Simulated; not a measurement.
Cell and atoms are relaxed with the symmetry kept. Start:

```cif
data_structure
_symmetry_space_group_name_H-M 'Pm-3m'
_symmetry_Int_Tables_number 221
_cell_length_a 2.8907
_cell_length_b 2.8907
_cell_length_c 2.8907
_cell_angle_alpha 90.000
_cell_angle_beta 90.000
_cell_angle_gamma 90.000
_cell_volume 24.16
loop_
_atom_site_label
_atom_site_type_symbol
_atom_site_symmetry_multiplicity
_atom_site_Wyckoff_symbol
_atom_site_fract_x
_atom_site_fract_y
_atom_site_fract_z
_atom_site_occupancy
Zn1 Zn 1 b 0.50000 0.50000 0.50000 1
Ni1 Ni 1 a 0.00000 0.00000 0.00000 1
```

Method: DFT PBE+D3(BJ), scalar-relativistic, plane waves, PAW.

Settings: cutoff 420 eV, Γ-centred mesh 14×14×14 on the computed 2-atom cell, Gaussian smearing of 0.10 eV; no spin polarisation.

Question: What does it relax to?

Answer: The volume falls by 0.50 Å³/atom to 11.58 Å³/atom, and the energy falls by 9.9 meV/atom. Final structure:
```
CELL_PARAMETERS angstrom
2.85062 0.00000 0.00000
0.00000 2.85062 0.00000
0.00000 0.00000 2.85062
ATOMIC_POSITIONS crystal
Zn 0.50000 0.50000 0.50000
Ni 0.00000 0.00000 0.00000
```

Course of the relaxation (steps run on the plane waves of an earlier cell, and the basis is chosen afresh near the end, so energy and pressure can step there; trial steps that raised the energy were taken back; energies are free energies):

```csv
step,E − E_final (meV/atom),P (GPa),V (Å³/atom)
1,9.9,-6.15,12.08
2,1.7,-2.86,11.80
3,-0.4,0.29,11.56
4,-0.4,-0.01,11.58
5,0.0,0.01,11.58
```

Cost: 1 run of about 0.3 core-minutes, on Arm Neoverse V1 (shared hosts).